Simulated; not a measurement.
# MnRh: the effect of functional

The system is MnRh.

```
CELL_PARAMETERS angstrom
2.77893 0.00000 0.00000
0.00000 2.77893 0.00000
0.00000 0.00000 3.56000
ATOMIC_POSITIONS crystal
Rh 0.50000 0.50000 0.50000
Mn 0.00000 0.00000 0.00000
```

Alike in all runs:

```yaml
Program: an electronic-structure code
Task: band structure
Potentials_or_basis: all-electron LAPW, scalar-relativistic
Cutoff: 273 eV (chosen from the basis error)
Basis_error_allowed: 0.001 eV/atom
k_mesh: 7 × 7 × 6
Occupations: fermi-dirac, width 0.05 eV
Spin: collinear spin, ferromagnetic start
Starting_moments: "[0.6, 4.0] μB"
```

```csv
functional,pressure (GPa),moment (μB)
LDA,-17.6,3.04
PBEsol,-9.4,3.24
RPBE,5.4,3.41
revPBE,?,?
BLYP,7.5,3.19
```

What does the run with functional revPBE give?

Pressure 3.9 GPa; moment 3.38 μB.

Caveats: the k mesh is thin for a metal, which can move the energy by tens of meV per atom.

Runs at the PBE level aren't shown here.

Time and hardware: 5 timed runs behind this (inputs of 2 atoms) took 44 to 98 s of wall time each (median 50 s), on 2 threads of AMD EPYC (Zen 3). The hosts were shared, and the program was a development build.
